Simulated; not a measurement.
**ZrO2: field gradients at two levels of theory**

Cell: a measured structure from the Crystallography Open Database (COD) whose atoms were relaxed with PBE, the cell held.

```
Zr O
1.0
     5.14204    0.00000    0.00000
     0.00000    5.20869    0.00000
    -0.84644    0.00000    5.24199
Zr O
4 8
Direct
  0.27681 0.04230 0.20980
  0.72319 0.54230 0.29020
  0.72319 0.95770 0.79020
  0.27681 0.45770 0.70980
  0.07192 0.33892 0.33920
  0.92808 0.83892 0.16080
  0.92808 0.66108 0.66080
  0.07192 0.16108 0.83920
  0.44790 0.75806 0.47948
  0.55210 0.25806 0.02052
  0.55210 0.24194 0.52052
  0.44790 0.74194 0.97948
```

Sites (sets of like atoms) are named by element and the number of their first atom in this list.

First run. Level of theory: DFT, PBE, plane waves and PAW, scalar-relativistic, 420 eV cutoff, Γ-centred 6×6×6 k-points, Fermi–Dirac smearing 0.02 eV.

```tsv
site	atom	V_zz (10²¹ V/m²)	η
Zr	1	5.63	0.13
O5	5	1.06	0.83
O9	9	1.11	0.81
```

Second run. The same atoms and settings, except that the functional is PBEsol.

Problem. What does the second run give?

Solution. 

```tsv
site	atom	V_zz	η	change of V_zz
Zr	1	5.59	0.14	-0.04
O5	5	0.97	0.74	-0.09
O9	9	1.14	0.74	+0.03
```

The largest change of V_zz is on O5, from 1.06 to 0.97. In per cent, |V_zz| changes by -1 on Zr, -9 to +3 on O (all sites that start above 0.5).

Without spin–orbit coupling (the program notes it for Zr) the gradients can shift by some per cent, and by up to a factor of two, as the program warns.
For the first run: At this cell the principal stresses reach 6 GPa in size with PBE, which can matter for small gradients.

Of two timed runs behind this (inputs of 12 atoms), the shorter needed 14 s of wall time and the longer 30 s, on 4 threads of Arm Neoverse V2. Launch command: `dft run input.yaml --threads 4 --pin off --max-ram 8192MiB --backend cpu --events-out ev --progress --plain --runs-dir out`. The hosts were shared with other jobs. The program was a development build.
